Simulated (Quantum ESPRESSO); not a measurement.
## Zr: single point with PBE

Zr:

```
Zr
1.0
    -1.81000    1.81000    1.81000
     1.81000   -1.81000    1.81000
     1.81000    1.81000   -1.81000
Zr
1
Direct
  0.00000 0.00000 0.00000
```

This isn't the form of Zr at room conditions, which is hcp.

```
Program             : Quantum ESPRESSO 7.5
Task                : single point
Functional          : PBE
Potentials or basis : SG15 PBE 1.2
Cutoff              : 898 eV
Density cutoff      : 3592 eV
k mesh              : 7 × 7 × 7
Occupations         : fermi-dirac, width 0.05 eV
Spin                : no spin polarisation
```

| Item | Value |
| --- | --- |
| Pressure | -2.0 GPa |
| Band gap on the k mesh | none (metal or under the smearing width) |

Levels at points of the mesh, in eV from the Fermi level:
```
           k point  band 2  band 3  band 4  band 5  band 6  band 7  band 8  band 9  band 10  band 11
(0.00, 0.00, 0.00)  -26.14  -26.14  -26.14   -5.38    1.06    1.06    1.06    3.48     3.48    12.39
```

Wall time 3.4 s on 2 MPI ranks on Arm Neoverse N1 (shared host), peak memory 0.1 GiB a rank.

Caveat: the k mesh is coarse.
